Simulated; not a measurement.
BaPbO3: a ladder of calculations

Cell of run 1: a structure deposited in the COD, atoms as given.

```
Ba Pb O
1.0
    -3.00350    4.23800    3.03150
     3.00350   -4.23800    3.03150
     3.00350    4.23800   -3.03150
Ba Pb O
2 2 6
Direct
  0.24670 0.99670 0.25000
  0.75330 0.00330 0.75000
  0.50000 0.50000 0.00000
  0.00000 0.50000 0.50000
  0.21870 0.50000 0.21870
  0.78130 0.00000 0.28130
  0.78130 0.50000 0.78130
  0.21870 0.00000 0.71870
  0.69530 0.44530 0.25000
  0.30470 0.55470 0.75000
```

Atom numbers follow the list; atoms alike are taken as one site, whose name carries the number of the first.

Relaxed positions (PBE, cell held):

```
CELL_PARAMETERS angstrom
-3.00350 4.23800 3.03150
3.00350 -4.23800 3.03150
3.00350 4.23800 -3.03150
ATOMIC_POSITIONS crystal
Ba 0.24383 0.99383 0.25000
Ba 0.75617 0.00617 0.75000
Pb 0.50000 0.50000 0.00000
Pb 0.00000 0.50000 0.50000
O 0.20737 0.50000 0.20737
O 0.79263 0.00000 0.29263
O 0.79263 0.50000 0.79263
O 0.20737 0.00000 0.70737
O 0.67526 0.42526 0.25000
O 0.32474 0.57474 0.75000
```

All runs are DFT with the program (plane waves and PAW, scalar-relativistic unless spin–orbit coupling is named, Γ-centred meshes, Fermi–Dirac smearing where given) in this cell.

Run 1: PBE, atoms as given; 420 eV, 7×7×7 k-points, smearing 0.02 eV.
Run 2: PBE, atoms relaxed; 420 eV, 7×7×7 k-points, smearing 0.02 eV.
Run 3: r2SCAN, at the relaxed atoms; 500 eV, 7×7×7 k-points, smearing 0.02 eV.
Run 4: PBE with spin–orbit coupling, at the relaxed atoms; 420 eV, 7×7×7 k-points, smearing 0.02 eV.
Run 5: LDA, at the relaxed atoms; 420 eV, 7×7×7 k-points, smearing 0.02 eV.

```json
{"run": "1", "Ba V_zz (η)": "-3.78 (0.66)", "Pb V_zz (η)": "-1.51 (0.99)", "O5 V_zz (η)": "12.17 (0.07)"}
{"run": "2", "Ba V_zz (η)": "-6.86 (0.65)", "Pb V_zz (η)": "-2.43 (0.31)", "O5 V_zz (η)": "12.27 (0.11)"}
{"run": "3", "Ba V_zz (η)": "-7.22 (0.65)", "Pb V_zz (η)": "-2.43 (0.38)", "O5 V_zz (η)": "12.49 (0.11)"}
{"run": "4", "Ba V_zz (η)": "-6.86 (0.64)", "Pb V_zz (η)": "-2.34 (0.29)", "O5 V_zz (η)": "12.54 (0.11)"}
{"run": "5", "Ba V_zz (η)": "?", "Pb V_zz (η)": "?", "O5 V_zz (η)": "?"}
```

V_zz in 10²¹ V/m²; 3 of the 4 sets of like atoms are followed.

Q: Estimate the row of run 5.

A: Ba: -6.93 (0.63); Pb: -2.45 (0.27); O5: 12.15 (0.12). It lies nearest to run 2, from whose tensors on these sites it differs by 0.12 at most (largest principal value of the difference, on O5). Taken one at a time, the positions of the atoms (as given or relaxed) move the tensors on these sites by up to 3.08 (largest principal value of the change, on Ba), the functional (between the two that differ most) by 0.36 (Ba), spin–orbit coupling by 0.27 (O5).

In runs 1, 2, 3, 4, 5 the gap is small for the k-mesh or the smearing, and small gradients can still move by 0.1 × 10²¹ V/m² or more. In run 1 the atoms aren't at the calculated equilibrium (largest force 0.27 eV/Å). The cell isn't the equilibrium one in runs 1, 2, 4 (calculated pressure 7, 7, 7 GPa), and the entry's cell may itself be off.

Timing: 5 timed runs behind this (inputs of 10 atoms) needed 5.8 to 49 s of wall time each (median 11 s), on 4 threads of Intel Xeon 6975P-C (Granite Rapids). Launch command: `dft run input.yaml --threads 4 --pin off --max-ram 10240MiB --backend cpu --events-out ev --progress --plain --runs-dir out`. The hosts were shared with other jobs. The program was a development build.
